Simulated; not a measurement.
## Point defect: Se interstitial in MoSe₂

Method: DFT PBE+D3(BJ), scalar-relativistic, plane waves, PAW. (420 eV cutoff, 3×3×2 k-mesh, shifted by half a step, Gaussian smearing of 0.01 eV, collinear spin in charge -1 alone)

Host crystal, relaxed:

```xyz
6
Lattice="3.2766 0.0000 0.0000 -1.6383 2.8376 0.0000 0.0000 0.0000 12.7397" Properties=species:S:1:pos:R:3 pbc="T T T"
Mo    1.6383    0.9459    3.1853
Mo    0.0000    1.8918    9.5544
Se    0.0000    1.8918    4.8594
Se    1.6383    0.9459   11.2284
Se    0.0000    1.8918    1.5113
Se    1.6383    0.9459    7.8804
```

Supercell of 24 atoms, rows in host cell vectors: 0 -2 0; -2 0 0; 0 0 -1. Atoms relax at the host's cell from a start displaced at random by 0.06 Å near the defect, so other minima may exist. The cell is small, so energies carry finite-size errors of tenths of an eV. The host's Kohn–Sham gap is 0.74 eV. Atoms are taken from and returned to the elements' standard states. Charged cells are corrected for image charges with the computed static dielectric tensor (mean 14.7) and aligned with the host's potential at far atoms (alignment terms reach 2.20 eV; the program doubts the alignment in some charges, where it is up to 2.20 eV). No band-filling term is added, and the Fermi level counts from the host's valence band top.

Starting moments were lost in some runs.

Defect: Se interstitial set at (0.000, 0.000, 0.000) of the host cell. In charges 0, -1, -2 some atom moved by up to 1.2 Å, so the relaxed defect can differ in kind from the start. Before relaxation its nearest neighbours are 6 Se at 2.42 Å.

| charge | E_f at the valence band top (eV) | over the neutral state (eV) | moment (μB) | largest move (Å) | atoms near the site |
| --- | --- | --- | --- | --- | --- |
| 0 | 3.51 | 0.00 | 0.00 | 0.95 | 2 Se at 2.31 Å |
| -1 | 4.37 | 0.85 | 0.00 | 0.98 | 2 Se at 2.32 Å |
| -2 | 5.10 | 1.59 | 0.00 | 1.20 | 1 Se at 2.29 Å, 1 Se at 2.37 Å, 1 Se at 2.98 Å, 1 Se at 3.02 Å |

Among the charges computed the stable one is 0 at the valence band top and stays so across the gap. In charge -1 the extra carrier would gain by moving to a band edge of the host, so it isn't bound in the gap. In charge -1, -2 the cell has partly filled bands: a level of the defect may be part filled, the carrier may sit in the host's bands, or levels may cross between the k points, so transitions that involve it are doubtful. Without the alignment that the program doubts, the level (-1/-2) would lie at 2.04 eV, outside the gap, so these runs don't decide whether the defect changes charge there. Other sites of the defect weren't tried.

Wall-clock times, where recorded: PBE+D3(BJ) single point (24 atoms), 4.8 s on 4 threads of AMD EPYC 7B13 (Zen 3); PBE+D3(BJ) relaxation (3 runs, 25 atoms), 4.2 to 8.6 min each on 4 threads of virtual AMD Turin (Zen 5). Launch command: `dft run input.yaml --threads 4 --pin off --max-ram 10240MiB --backend cpu --events-out ev --progress --plain --runs-dir out`. Each time covers all that its run computed. The machines were shared, so the times are rough. The program was a development build.
